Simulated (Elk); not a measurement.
## Ge2Mo: band structure with PBEsol

Ge2Mo:

```
Mo Ge
1.0
    -1.66010    1.66010    4.09319
     1.66010   -1.66010    4.09319
     1.66010    1.66010   -4.09319
Mo Ge
1 2
Direct
  0.00000 0.00000 0.00000
  0.33833 0.33833 0.00000
  0.66167 0.66167 0.00000
```

The cell comes from a database or a generator and needn't be the stable form of this composition.

* Program: Elk 11.2.3 (patched build)
* Task: band structure
* Functional: PBEsol
* Potentials or basis: APW+lo
* rgkmax: 8
* k mesh: 11 × 11 × 11
* Occupations: fermi-dirac, width 0.05 eV
* Spin: no spin polarisation
* Band path: G-X-Y-S-G-Z-S1-N-P-Y1-Z
* tasks: [0, 21]
* Muffin-tin radii: Ge 2.29, Mo 2.48 bohr
* gmaxvr: 14
* lmaxapw: 10
* lmaxo: 10
* nrmtscf: 1.5
* nempty: 8
* epspot: 1e-06
* epsengy: 1e-05
* maxscl: 120
* tforce: yes

```
Largest force                        : 0.090 eV/Å
Band gap along the path              : none (metal or under the smearing width)
Density of states at the Fermi level : 0.77 states/eV per cell
```

Forces in eV/Å, atoms in the order of the input:
```
Mo   0.000  0.000  0.000
Ge   0.000  0.000 -0.090
Ge   0.000  0.000  0.090
```

Levels at the corners of the path, in eV from the Fermi level:
| point | band 17 | band 18 | band 19 | band 20 | band 21 | band 22 | band 23 | band 24 | band 25 | band 26 |
| --- | --- | --- | --- | --- | --- | --- | --- | --- | --- | --- |
| Γ | -4.63 | -2.62 | -2.31 | -2.31 | 0.40 | 2.80 | 3.61 | 3.65 | 3.65 | 4.92 |
| X | -5.98 | -5.23 | -3.96 | -2.67 | -1.06 | 1.87 | 2.08 | 3.15 | 3.33 | 4.50 |
| Y | -5.12 | -4.06 | -3.98 | -2.55 | -1.60 | 1.57 | 1.93 | 1.97 | 4.82 | 5.35 |
| S | -6.50 | -2.41 | -2.24 | -2.09 | -0.07 | 1.36 | 3.44 | 3.71 | 4.35 | 4.68 |
| Γ | -4.63 | -2.62 | -2.31 | -2.31 | 0.40 | 2.80 | 3.61 | 3.65 | 3.65 | 4.92 |
| Z | -2.85 | -1.52 | -0.50 | -0.50 | -0.37 | -0.37 | 0.44 | 3.01 | 4.41 | 7.30 |
| S1 | -6.50 | -2.41 | -2.24 | -2.09 | -0.07 | 1.36 | 3.44 | 3.71 | 4.35 | 4.68 |
| N | -4.72 | -4.34 | -2.27 | -2.14 | -0.13 | 1.82 | 2.81 | 3.57 | 3.82 | 6.26 |
| P | -5.67 | -5.67 | -2.63 | -1.85 | -1.85 | -0.15 | 1.87 | 3.91 | 4.38 | 4.38 |
| Y1 | -5.12 | -4.06 | -3.98 | -2.55 | -1.60 | 1.57 | 1.93 | 1.97 | 4.82 | 5.35 |
| Z | -2.85 | -1.52 | -0.50 | -0.50 | -0.37 | -0.37 | 0.44 | 3.01 | 4.41 | 7.30 |

Run time: 62 s on 4 threads of Arm Neoverse V2, with other jobs on the host, peak memory 0.29 GiB.

Caveat: forces at this basis size can be off by some per cent; some core charge leaks from the spheres.
